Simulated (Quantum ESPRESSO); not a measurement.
# TiSe2 (P-3m1) in Quantum ESPRESSO: settings compared

The runs below take TiSe2 through band structure, single point, equation of state, with PBEsol, LDA.

The COD entry that gives the cell may itself be a prediction, so a difference from it is no test against experiment.

All numbers are computed with Quantum ESPRESSO 7.5; they aren't measurements. Logs are shortened: lines on timing, memory, paths and dates and some standing lists are left out, and cuts for length are marked.

## 1. The crystal as given

It takes space group P-3m1 (No. 164, trigonal). Conventional cell: a = 3.536 Å, b = 3.536 Å, c = 6.004 Å, α = 90.00°, β = 90.00°, γ = 120.00°. Around Se (site symmetry 3m) lie 3 Ti at 2.55 Å. Ti (site symmetry -3m) is surrounded by 6 Se at 2.55 Å.

## 2. Band structure, PBEsol

pw.in

```
&CONTROL
  calculation = 'scf'
  prefix = 'pwscf'
  outdir = './tmp'
  pseudo_dir = './pseudo'
  tprnfor = .true.
  tstress = .true.
  disk_io = 'low'
/
&SYSTEM
  ibrav = 0
  nat = 3
  ntyp = 2
  ecutwfc = 86
  nbnd = 31
  occupations = 'smearing'
  smearing = 'fd'
  degauss = 0.00367493
/
&ELECTRONS
  conv_thr = 6d-10
  electron_maxstep = 120
  mixing_beta = 0.5
/
ATOMIC_SPECIES
Se    78.9710 Se.upf
Ti    47.8670 Ti.upf
CELL_PARAMETERS angstrom
   3.5360000000    0.0000000000    0.0000000000
  -1.7680000000    3.0622658278    0.0000000000
   0.0000000000    0.0000000000    6.0040000000
ATOMIC_POSITIONS angstrom
Se     1.7680000002    1.0207552758    4.4717792000
Se    -0.0000000002    2.0415105520    1.5322208000
Ti     0.0000000000    0.0000000000    0.0000000000
K_POINTS automatic
9 9 5 0 0 0
```

bands.in

```
&CONTROL
  calculation = 'bands'
  prefix = 'pwscf'
  outdir = './tmp'
  pseudo_dir = './pseudo'
  disk_io = 'low'
  verbosity = 'high'
/
&SYSTEM
  ibrav = 0
  nat = 3
  ntyp = 2
  ecutwfc = 86
  nbnd = 31
  occupations = 'smearing'
  smearing = 'fd'
  degauss = 0.00367493
/
&ELECTRONS
  conv_thr = 1d-08
  electron_maxstep = 120
  mixing_beta = 0.5
  diago_full_acc = .true.
/
ATOMIC_SPECIES
Se    78.9710 Se.upf
Ti    47.8670 Ti.upf
CELL_PARAMETERS angstrom
   3.5360000000    0.0000000000    0.0000000000
  -1.7680000000    3.0622658278    0.0000000000
   0.0000000000    0.0000000000    6.0040000000
ATOMIC_POSITIONS angstrom
Se     1.7680000002    1.0207552758    4.4717792000
Se    -0.0000000002    2.0415105520    1.5322208000
Ti     0.0000000000    0.0000000000    0.0000000000
K_POINTS crystal
60
 0.0000000000  0.0000000000  0.0000000000 1
 0.0625000000  0.0000000000  0.0000000000 1
 0.1250000000  0.0000000000  0.0000000000 1
 0.1875000000  0.0000000000  0.0000000000 1
 0.2500000000  0.0000000000  0.0000000000 1
 0.3125000000  0.0000000000  0.0000000000 1
 0.3750000000  0.0000000000  0.0000000000 1
 0.4375000000  0.0000000000  0.0000000000 1
 0.5000000000  0.0000000000  0.0000000000 1
 0.4583333333  0.0833333333  0.0000000000 1
 0.4166666667  0.1666666667  0.0000000000 1
 0.3750000000  0.2500000000  0.0000000000 1
 0.3333333333  0.3333333333  0.0000000000 1
 0.2962962963  0.2962962963  0.0000000000 1
 0.2592592593  0.2592592593  0.0000000000 1
 0.2222222222  0.2222222222  0.0000000000 1
 0.1851851852  0.1851851852  0.0000000000 1
 0.1481481481  0.1481481481  0.0000000000 1
 0.1111111111  0.1111111111  0.0000000000 1
 0.0740740741  0.0740740741  0.0000000000 1
 0.0370370370  0.0370370370  0.0000000000 1
 0.0000000000  0.0000000000  0.0000000000 1
 0.0000000000  0.0000000000  0.1250000000 1
 0.0000000000  0.0000000000  0.2500000000 1
 0.0000000000  0.0000000000  0.3750000000 1
 0.0000000000  0.0000000000  0.5000000000 1
 0.0625000000  0.0000000000  0.5000000000 1
 0.1250000000  0.0000000000  0.5000000000 1
 0.1875000000  0.0000000000  0.5000000000 1
 0.2500000000  0.0000000000  0.5000000000 1
 0.3125000000  0.0000000000  0.5000000000 1
 0.3750000000  0.0000000000  0.5000000000 1
 0.4375000000  0.0000000000  0.5000000000 1
 0.5000000000  0.0000000000  0.5000000000 1
 0.4666666667  0.0666666667  0.5000000000 1
 0.4333333333  0.1333333333  0.5000000000 1
 0.4000000000  0.2000000000  0.5000000000 1
 0.3666666667  0.2666666667  0.5000000000 1
 0.3333333333  0.3333333333  0.5000000000 1
 0.3030303030  0.3030303030  0.5000000000 1
 0.2727272727  0.2727272727  0.5000000000 1
 0.2424242424  0.2424242424  0.5000000000 1
 0.2121212121  0.2121212121  0.5000000000 1
 0.1818181818  0.1818181818  0.5000000000 1
 0.1515151515  0.1515151515  0.5000000000 1
 0.1212121212  0.1212121212  0.5000000000 1
 0.0909090909  0.0909090909  0.5000000000 1
 0.0606060606  0.0606060606  0.5000000000 1
 0.0303030303  0.0303030303  0.5000000000 1
 0.0000000000  0.0000000000  0.5000000000 1
 0.5000000000  0.0000000000  0.5000000000 1
 0.5000000000  0.0000000000  0.3750000000 1
 0.5000000000  0.0000000000  0.2500000000 1
 0.5000000000  0.0000000000  0.1250000000 1
 0.5000000000  0.0000000000  0.0000000000 1
 0.3333333333  0.3333333333  0.0000000000 1
 0.3333333333  0.3333333333  0.1250000000 1
 0.3333333333  0.3333333333  0.2500000000 1
 0.3333333333  0.3333333333  0.3750000000 1
 0.3333333333  0.3333333333  0.5000000000 1
```

Potentials or basis: PseudoDojo 0.4.1 SR PBEsol standard.

Command:

```sh
$ OMP_NUM_THREADS=1 pw.x -in pw.in > pw.out
$ OMP_NUM_THREADS=1 pw.x -in bands.in > bands.out
```

pw.out:

```text
This program is part of the open-source Quantum ESPRESSO suite
     for quantum simulation of materials; please cite
[... 9 lines left out ...]
     --------------------
     sticks:   dense  smooth     PW     G-vecs:    dense   smooth      PW
     Sum        1057    1057    301                47203    47203    7307

     Using Slab Decomposition

     bravais-lattice index     =            0
     lattice parameter (alat)  =       6.6821  a.u.
     unit-cell volume          =     438.7250 (a.u.)^3
     number of atoms/cell      =            3
     number of atomic types    =            2
     number of electrons       =        44.00
     number of Kohn-Sham states=           31
     kinetic-energy cutoff     =      86.0000  Ry
     charge density cutoff     =     344.0000  Ry
     scf convergence threshold =      6.0E-10
     mixing beta               =       0.5000
     number of iterations used =            8  plain     mixing
     Exchange-correlation= PBESOL
                           (   1   4  10   8   0   0   0)

     celldm(1)=   6.682072  celldm(2)=   0.000000  celldm(3)=   0.000000
     celldm(4)=   0.000000  celldm(5)=   0.000000  celldm(6)=   0.000000

     crystal axes: (cart. coord. in units of alat)
               a(1) = (   1.000000   0.000000   0.000000 )
               a(2) = (  -0.500000   0.866025   0.000000 )
               a(3) = (   0.000000   0.000000   1.697964 )

     reciprocal axes: (cart. coord. in units 2 pi/alat)
               b(1) = (  1.000000  0.577350 -0.000000 )
               b(2) = (  0.000000  1.154701  0.000000 )
               b(3) = (  0.000000 -0.000000  0.588941 )

     PseudoPot. # 1 for Se read from file:
     Se.upf
     Pseudo is Norm-conserving + core correction, Zval = 16.0
     Generated using ONCVPSP code by D. R. Hamann
     Using radial grid of 1198 points,  6 beta functions with:
                l(1) =   0
                l(2) =   0
                l(3) =   1
                l(4) =   1
                l(5) =   2
                l(6) =   2

     PseudoPot. # 2 for Ti read from file:
     Ti.upf
     Pseudo is Norm-conserving + core correction, Zval = 12.0
     Generated using ONCVPSP code by D. R. Hamann
     Using radial grid of 1586 points,  6 beta functions with:
                l(1) =   0
                l(2) =   0
                l(3) =   1
                l(4) =   1
                l(5) =   2
                l(6) =   2

     atomic species   valence    mass     pseudopotential
     Se               16.00    78.97100     Se( 1.00)
     Ti               12.00    47.86700     Ti( 1.00)

     12 Sym. Ops., with inversion, found

   Cartesian axes

     site n.     atom                  positions (alat units)
         1        Se     tau(   1) = (   0.5000000   0.2886751   1.2646434  )
         2        Se     tau(   2) = (  -0.0000000   0.5773503   0.4333204  )
         3        Ti     tau(   3) = (   0.0000000   0.0000000   0.0000000  )

     number of k points=    50  Fermi-Dirac smearing, width (Ry)=  0.0037
                       cart. coord. in units 2pi/alat
        k(    1) = (   0.0000000   0.0000000   0.0000000), wk =   0.0049383
        k(    2) = (   0.0000000   0.0000000   0.1177881), wk =   0.0098765
        k(    3) = (   0.0000000   0.0000000   0.2355763), wk =   0.0098765
        k(    4) = (   0.0000000   0.1283001   0.0000000), wk =   0.0296296
        k(    5) = (   0.0000000   0.1283001   0.1177881), wk =   0.0296296
        k(    6) = (   0.0000000   0.1283001   0.2355763), wk =   0.0296296
[... 42 lines left out ...]
        k(   49) = (  -0.2222222   0.5132002  -0.1177881), wk =   0.0592593
        k(   50) = (  -0.2222222   0.5132002  -0.2355763), wk =   0.0592593

     Dense  grid:    47203 G-vectors     FFT dimensions: (  40,  40,  72)

     Initial potential from superposition of free atoms

     starting charge      43.9984, renormalised to      44.0000
     Starting wfcs are   28 randomized atomic wfcs +    3 random wfcs

     Self-consistent Calculation

     iteration #  1     ecut=    86.00 Ry     beta= 0.50
     Davidson diagonalization with overlap
     ethr =  1.00E-02,  avg # of iterations =  5.9

     Threshold (ethr) on eigenvalues was too large:
     Diagonalizing with lowered threshold

     Davidson diagonalization with overlap
     ethr =  2.51E-04,  avg # of iterations =  3.1

     total energy              =    -603.25635209 Ry
     estimated scf accuracy    <       0.11545872 Ry

     iteration #  2     ecut=    86.00 Ry     beta= 0.50
     Davidson diagonalization with overlap
     ethr =  2.62E-04,  avg # of iterations =  2.5

     total energy              =    -603.22548806 Ry
     estimated scf accuracy    <       0.34914898 Ry

     iteration #  3     ecut=    86.00 Ry     beta= 0.50
     Davidson diagonalization with overlap
     ethr =  2.62E-04,  avg # of iterations =  2.3

     total energy              =    -603.28295729 Ry
     estimated scf accuracy    <       0.09532212 Ry

     iteration #  4     ecut=    86.00 Ry     beta= 0.50
     Davidson diagonalization with overlap
     ethr =  2.17E-04,  avg # of iterations =  1.0

     total energy              =    -603.28993324 Ry
     estimated scf accuracy    <       0.00255009 Ry

     iteration #  5     ecut=    86.00 Ry     beta= 0.50
     Davidson diagonalization with overlap
     c_bands:  1 eigenvalues not converged
     ethr =  5.80E-06,  avg # of iterations =  5.8

     total energy              =    -603.29026388 Ry
     estimated scf accuracy    <       0.00030023 Ry

     iteration #  6     ecut=    86.00 Ry     beta= 0.50
     Davidson diagonalization with overlap
     ethr =  6.82E-07,  avg # of iterations =  1.4

     total energy              =    -603.29030141 Ry
     estimated scf accuracy    <       0.00000563 Ry

     iteration #  7     ecut=    86.00 Ry     beta= 0.50
     Davidson diagonalization with overlap
     ethr =  1.28E-08,  avg # of iterations =  2.3

     total energy              =    -603.29030191 Ry
     estimated scf accuracy    <       0.00000060 Ry

     iteration #  8     ecut=    86.00 Ry     beta= 0.50
     Davidson diagonalization with overlap
     ethr =  1.36E-09,  avg # of iterations =  2.2

     total energy              =    -603.29030200 Ry
     estimated scf accuracy    <          8.8E-09 Ry

     iteration #  9     ecut=    86.00 Ry     beta= 0.50
     Davidson diagonalization with overlap
     ethr =  2.01E-11,  avg # of iterations =  4.1

     End of self-consistent calculation

          k = 0.0000 0.0000 0.0000 (  5829 PWs)   bands (ev):

   -47.3987 -37.4284 -37.4284 -37.4282 -37.4282 -37.4157 -37.4157 -37.4151
   -37.4151 -37.4076 -37.4071 -23.7386 -23.7247 -23.7247  -4.0200  -2.5792
     4.5768   7.6532   7.6532  10.1599  10.4123  10.4123  10.4454  10.4454
    10.5860  13.3074  13.3074  15.5104  15.6241  19.3196  19.3196

          k = 0.0000 0.0000 0.1178 (  5829 PWs)   bands (ev):

   -47.3987 -37.4285 -37.4285 -37.4281 -37.4281 -37.4157 -37.4157 -37.4151
   -37.4151 -37.4076 -37.4072 -23.7387 -23.7247 -23.7247  -3.9256  -2.7384
     4.9512   7.6719   7.6719   9.1303  10.3613  10.3613  10.4122  10.4122
    10.9933  13.4224  13.4224  15.6421  16.2631  19.3195  19.3196

          k = 0.0000 0.0000 0.2356 (  5890 PWs)   bands (ev):

   -47.3987 -37.4286 -37.4286 -37.4280 -37.4280 -37.4156 -37.4156 -37.4152
   -37.4152 -37.4075 -37.4073 -23.7387 -23.7247 -23.7247  -3.6932  -3.0696
     5.8741   7.7034   7.7034   7.7203  10.2441  10.2441  10.3995  10.3995
    11.1579  13.6061  13.6061  15.9243  17.2455  19.2982  19.2983

          k = 0.0000 0.1283 0.0000 (  5887 PWs)   bands (ev):

   -47.3978 -37.4283 -37.4282 -37.4282 -37.4280 -37.4158 -37.4158 -37.4151
   -37.4150 -37.4075 -37.4071 -23.7364 -23.7353 -23.7271  -3.8870  -2.5350
     4.7552   7.3442   7.6905   9.1622   9.7078  10.0898  10.4616  10.9747
    11.0350  12.9807  13.2584  16.3115  16.4698  18.9186  19.8505

          k = 0.0000 0.1283 0.1178 (  5898 PWs)   bands (ev):

   -47.3978 -37.4284 -37.4282 -37.4280 -37.4280 -37.4157 -37.4157 -37.4152
   -37.4151 -37.4075 -37.4071 -23.7364 -23.7353 -23.7271  -3.7966  -2.6817
     5.0920   7.3394   7.6780   8.9379   9.4151   9.7400  10.5310  11.0623
    11.3624  13.0016  13.1587  16.4262  16.9997  18.7373  19.9754

          k = 0.0000 0.1283 0.2356 (  5887 PWs)   bands (ev):

   -47.3978 -37.4285 -37.4284 -37.4280 -37.4278 -37.4156 -37.4156 -37.4153
   -37.4152 -37.4074 -37.4072 -23.7365 -23.7353 -23.7271  -3.5696  -2.9969
     5.9517   7.0023   7.7150   8.3868   8.9998   9.6501  10.5457  11.0176
    11.5937  13.0087  13.3299  16.6958  17.8623  18.5186  19.3775

          k = 0.0000 0.2566 0.0000 (  5921 PWs)   bands (ev):

   -47.3957 -37.4283 -37.4280 -37.4279 -37.4275 -37.4159 -37.4158 -37.4152
   -37.4149 -37.4072 -37.4068 -23.7627 -23.7332 -23.7300  -3.5177  -2.4236
     5.2616   6.7068   7.5090   7.7589   9.0896   9.4526  10.3041  11.2692
    11.3049  13.0546  13.3035  16.9676  17.4767  18.7696  19.3188
[... 269 lines left out ...]
   -47.3941 -37.4283 -37.4278 -37.4277 -37.4271 -37.4159 -37.4155 -37.4153
   -37.4152 -37.4069 -37.4067 -23.7801 -23.7412 -23.7253  -2.9240  -2.6694
     5.7304   6.2426   7.3581   7.7510   8.2835   8.4735  10.6098  11.1349
    11.7007  12.8491  12.9956  17.0415  17.7268  18.6674  18.8013

          k =-0.1111 0.4491-0.1178 (  5909 PWs)   bands (ev):

   -47.3921 -37.4283 -37.4275 -37.4272 -37.4268 -37.4160 -37.4157 -37.4154
   -37.4149 -37.4067 -37.4065 -23.8033 -23.7490 -23.7195  -2.6228  -2.3622
     5.3029   5.9810   7.0901   7.4394   7.8317   8.1011  10.5736  11.2529
    11.5562  13.0000  13.7208  16.0334  17.6262  18.0959  18.5205

          k =-0.1111 0.4491-0.2356 (  5909 PWs)   bands (ev):

   -47.3921 -37.4284 -37.4275 -37.4272 -37.4268 -37.4160 -37.4156 -37.4154
   -37.4152 -37.4066 -37.4065 -23.8033 -23.7490 -23.7196  -2.5004  -2.4831
     5.2180   5.6259   7.3707   7.5634   8.0474   8.2896  10.4504  11.2524
    11.5761  12.8795  13.6600  15.8317  17.0707  17.7664  18.8743

          k =-0.2222 0.5132-0.1178 (  5908 PWs)   bands (ev):

   -47.3910 -37.4280 -37.4274 -37.4272 -37.4268 -37.4159 -37.4157 -37.4155
   -37.4150 -37.4065 -37.4064 -23.8016 -23.7672 -23.7165  -2.3698  -2.2741
     5.3190   5.8704   6.6874   7.2403   7.5621   7.8062  10.9598  11.2899
    11.5347  12.6235  13.3352  16.2367  17.7042  18.8254  18.9714

          k =-0.2222 0.5132-0.2356 (  5920 PWs)   bands (ev):

   -47.3910 -37.4281 -37.4274 -37.4272 -37.4267 -37.4159 -37.4157 -37.4154
   -37.4152 -37.4065 -37.4064 -23.8016 -23.7672 -23.7166  -2.3536  -2.2847
     5.2841   5.6111   6.8069   7.1032   7.8622   8.0015  10.8006  11.2066
    11.4737  12.8500  13.7067  16.2373  17.2913  18.3219  18.9541

     the Fermi energy is     9.9433 ev

!    total energy              =    -603.29030201 Ry
     estimated scf accuracy    <          3.8E-10 Ry
     smearing contrib. (-TS)   =      -0.00046521 Ry
     internal energy E=F+TS    =    -603.28983679 Ry

     The total energy is F=E-TS. E is the sum of the following terms:
     one-electron contribution =    -323.89756150 Ry
     hartree contribution      =     172.06279014 Ry
     xc contribution           =    -113.16676400 Ry
     ewald contribution        =    -338.28830143 Ry

     convergence has been achieved in   9 iterations

     Forces acting on atoms (cartesian axes, Ry/au):

     atom    1 type  1   force =     0.00000000   -0.00000000    0.00382460
     atom    2 type  1   force =    -0.00000000   -0.00000000   -0.00382460
     atom    3 type  2   force =    -0.00000000    0.00000000    0.00000000

     Total force =     0.005409     Total SCF correction =     0.000048

     Computing stress (Cartesian axis) and pressure

          total   stress  (Ry/bohr**3)                   (kbar)     P=      -23.43
  -0.00018901   0.00000000   0.00000000          -27.80        0.00        0.00
   0.00000000  -0.00018901   0.00000000            0.00      -27.80        0.00
  -0.00000000  -0.00000000  -0.00009983           -0.00       -0.00      -14.69

=------------------------------------------------------------------------------=
   JOB DONE.
=------------------------------------------------------------------------------=
```

Wall time 2 min (1 thread of AMD EPYC 9R14 (Zen 4), shared host); peak memory 0.22 GiB.

Results:

* Free energy: -8208.1827 eV
* Pressure: -2.3 GPa
* Largest force: 0.098 eV/Å
* Band gap on the k mesh: none (metal or under the smearing width)

Forces on the atoms (eV/Å):
```
Se   0.000  0.000  0.098
Se   0.000  0.000 -0.098
Ti   0.000  0.000  0.000
```

Levels at the corners of the path, in eV from the Fermi level:
```
point  band 19  band 20  band 21  band 22  band 23  band 24  band 25  band 26
    Γ    -2.29     0.22     0.47     0.47     0.50     0.50     0.64     3.36
    M    -2.75    -2.70    -2.26    -1.37     0.10     1.37     1.75     3.23
    K    -3.96    -2.56    -2.56    -2.37     1.10     1.65     1.65     2.62
    Γ    -2.29     0.22     0.47     0.47     0.50     0.50     0.64     3.36
    A    -2.23    -2.23     0.28     0.28     0.45     0.45     1.23     3.69
    L    -2.69    -2.47    -1.18    -0.97    -0.17     1.37     1.72     3.15
    H    -3.81    -3.13    -2.04    -2.04     1.11     1.27     1.27     3.46
    A    -2.23    -2.23     0.28     0.28     0.45     0.45     1.23     3.69
    L    -2.69    -2.47    -1.18    -0.97    -0.17     1.37     1.72     3.15
    M    -2.75    -2.70    -2.26    -1.37     0.10     1.37     1.75     3.23
    K    -3.96    -2.56    -2.56    -2.37     1.10     1.65     1.65     2.62
    H    -3.81    -3.13    -2.04    -2.04     1.11     1.27     1.27     3.46
```

Caveat: this functional lacks dispersion, which binds the layers, so the pressure and a relaxed spacing across them are unreliable.

(Part 1 of 2 ends here.)
